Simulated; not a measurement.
## CdS: the effect of functional

The system is CdS.

```
CELL_PARAMETERS angstrom
0.00000 2.69704 2.69704
2.69704 0.00000 2.69704
2.69704 2.69704 0.00000
ATOMIC_POSITIONS crystal
Cd 0.00000 0.00000 0.00000
S 0.50000 0.50000 0.50000
```

Measurements of this composition are mostly on another form, of space group No. 186.

The cell isn't the ideal one: volume scaled by 0.94.

Alike in all runs:

- Program: an electronic-structure code
- Task: single point
- Potentials or basis: all-electron LAPW, scalar-relativistic
- Cutoff: 214 eV (chosen from the basis error)
- Basis error allowed: 0.001 eV/atom
- k mesh: 8 × 8 × 8
- Occupations: fermi-dirac, width 0.05 eV
- Spin: no spin polarisation

```csv
functional,gap on the mesh (eV),pressure (GPa)
LDA,none,-2.6
PBEsol,0.13,0.2
r2SCAN,?,?
```

Question: What does the run with functional r2SCAN give?

Answer: gap on the mesh 0.76 eV; pressure 2.9 GPa.

A k mesh can miss the band edges.

A gap of «none» marks a metal or a gap under the smearing width.

Wall-clock times with 2 atoms in the input: LDA single point, 3 s; PBEsol single point, 3.2 s; r2SCAN single point, 4.7 s. They ran on one thread of Intel Xeon 6975P-C (Granite Rapids). The times give a sense of scale, and aren't a controlled comparison. The hosts were shared with other jobs. The program was a development build.
